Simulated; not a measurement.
**RbBr: the effect of functional**

The system is RbBr.

```
Rb Br
1.0
     0.00000    3.35704    3.35704
     3.35704    0.00000    3.35704
     3.35704    3.35704    0.00000
Rb Br
1 1
Direct
  0.00000 0.00000 0.00000
  0.50000 0.50000 0.50000
```

The cell isn't the ideal one: volume scaled by 0.94.

Alike in all runs:

```yaml
Program: an electronic-structure code
Task: single point
Potentials_or_basis: all-electron LAPW, scalar-relativistic
Basis_error_allowed: 0.001 eV/atom
k_mesh: 7 × 7 × 7
Occupations: fermi-dirac, width 0.05 eV
Spin: no spin polarisation
```

| functional | cutoff | gap on the mesh (eV) | pressure (GPa) |
| --- | --- | --- | --- |
| LDA | 125 eV (chosen from the basis error) | ? | ? |
| PBEsol | 124 eV (chosen from the basis error) | 4.36 | 0.9 |
| r2SCAN | 125 eV (chosen from the basis error) | 5.14 | 1.6 |

Problem. What does the run with functional LDA give?

Solution. gap on the mesh 4.10 eV; pressure -0.4 GPa.

Wall-clock times with 2 atoms in the input: PBEsol single point, 5.3 s; LDA single point, 5.4 s; r2SCAN single point, 6.7 s. They ran on one thread of Arm Neoverse V1. This isn't a like-for-like benchmark. The hosts were shared with other jobs. The program was a development build.
